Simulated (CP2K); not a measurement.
Runs of CP2K 2026.2 on TiMo. Symmetry: Cmmm, No. 65, orthorhombic system. The conventional cell has a = 3.187 Å, b = 4.721 Å, c = 4.251 Å, α = 90.00°, β = 90.00°, γ = 90.00°. Mo (site symmetry mmm) has 4 Ti at 2.66 Å and 4 Mo at 2.85 Å as nearest neighbours. Around Ti (site symmetry mmm) lie 4 Mo at 2.66 Å and 4 Ti at 2.85 Å. The cell comes from a database or a generator and needn't be the stable form of this composition.

| task | level | potentials or basis | cell | smearing | EPS_DEFAULT | NGRIDS | points a segment of the path (NPOINTS) | bands added on the path | gap on the mesh (eV) | pressure (GPa) |
| --- | --- | --- | --- | --- | --- | --- | --- | --- | --- | --- |
| band structure | PBEsol | POTENTIAL_UZH Mo GTH-PBE-q14, Ti GTH-PBE-q12; TZVP-MOLOPT-PBE-GTH basis | as given | fermi-dirac 0.1 eV | 1.0E-10 | 5 | 10 | 2 | none | -5.2 |
| band structure | LDA | GTH_POTENTIALS Mo GTH-PADE-q14, Ti GTH-PADE-q12; TZVP-MOLOPT-PBE-GTH basis | as given | fermi-dirac 0.05 eV | 1.0E-9 | 5 | 10 | 2 | none | -10.7 |
| single point | PBEsol | POTENTIAL_UZH Mo GTH-PBE-q14, Ti GTH-PBE-q12; TZVP-MOLOPT-PBE-GTH basis | atoms moved at random, drawn with an rms of 0.05 Å | fermi-dirac 0.05 eV | 1.0E-10 | 4 | - | - | none | -5.4 |
| single point | PBEsol | POTENTIAL_UZH Mo GTH-PBE-q14, Ti GTH-PBE-q12; TZVP-MOLOPT-PBE-GTH basis | as given | fermi-dirac 0.05 eV | 1.0E-10 | 5 | - | - | none | (a) |

Alike in all rows: no spin polarisation; k mesh 10 × 10 × 6.

Question: Estimate the missing entries.

Answer: (a) -5.5.

Caveats: the basis of atomic orbitals isn't converged, which shifts pressures, moduli and gaps; the potentials were made for another functional, which shifts forces and pressure (some runs).

A k mesh can miss the band edges, and the runs leave out spin-orbit coupling on Mo.

A gap of «none» marks a metal or a gap under the smearing width.

Wall-clock times with 2 atoms in the input: LDA band structure, 1.9 min; PBEsol band structure, 2.2 min; PBEsol single point (2 runs), 2.2 to 2.6 min each. They ran on one thread of Arm Neoverse V2. Launch command of the longest: `OMP_NUM_THREADS=1 cp2k.psmp -i timo_scf.inp -o timo_scf.out`. This isn't a like-for-like benchmark. The hosts were shared with other jobs.
